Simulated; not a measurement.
# ZnNi under compression and expansion

Space group Pm-3m (No. 221). a = 2.889 Å, b = 2.889 Å, c = 2.889 Å, α = 90.00°, β = 90.00°, γ = 90.00°
| atom | site | symmetry | x | y | z |
| --- | --- | --- | --- | --- | --- |
| Zn | 1b | m-3m | 0.5000 | 0.5000 | 0.5000 |
| Ni | 1a | m-3m | 0.0000 | 0.0000 | 0.0000 |

The runs use the primitive cell with vectors (2.889, 0.000, 0.000), (0.000, 2.889, 0.000), (0.000, 0.000, 2.889) Å, to which the k mesh refers.

Structure from Materials Project entry mp-1486 (possibly hypothetical), not relaxed further.

Spin polarisation is left out, and whether a magnetic state lies lower isn't shown here.

All numbers are computed: DFT, r2SCAN, all-electron LAPW, scalar-relativistic; DFT, r2SCAN, PAW with the program's default frozen-core files, scalar-relativistic.

For LAPW: a Γ-centred 13×13×13 k mesh, Fermi–Dirac smearing of 0.08 eV, basis error target 1 meV/atom, no spin polarisation. PAW takes a cutoff of 500 eV at this cell (files made with PBE, cores remade for this functional). The runs share mesh, smearing and spin set-up. Plane-wave (PAW) pressures include the program's estimate of the Pulay term.

The cell above is scaled evenly, with fractional coordinates and shape held.

| V/V(cell) | V (Å³/atom) | P, LAPW (GPa) | P, PAW (GPa) | free energy over the lowest listed, PAW (meV/atom) |
| --- | --- | --- | --- | --- |
| 0.9600 | 11.576 | -0.23 | -0.17 | 0.0 |
| 0.9800 | 11.817 | -3.53 | -3.48 | 2.8 |
| 1.0000 | 12.058 | -6.44 | -6.42 | 10.3 |
| 1.0200 | 12.299 | ? | ? | ? |
| 1.0400 | 12.540 | -11.31 | -11.32 | 37.3 |

Problem. Fill in the row V/V(cell) = 1.0200.

Solution. P, LAPW (GPa) = -9.03, P, PAW (GPa) = -9.02, free energy over the lowest listed, PAW (meV/atom) = 22.0.

Timing: 10 timed runs behind this (inputs of 2 atoms) took 9.2 to 32 s of wall time each (median 23 s), on one thread (processor not recorded). The program was a development build.
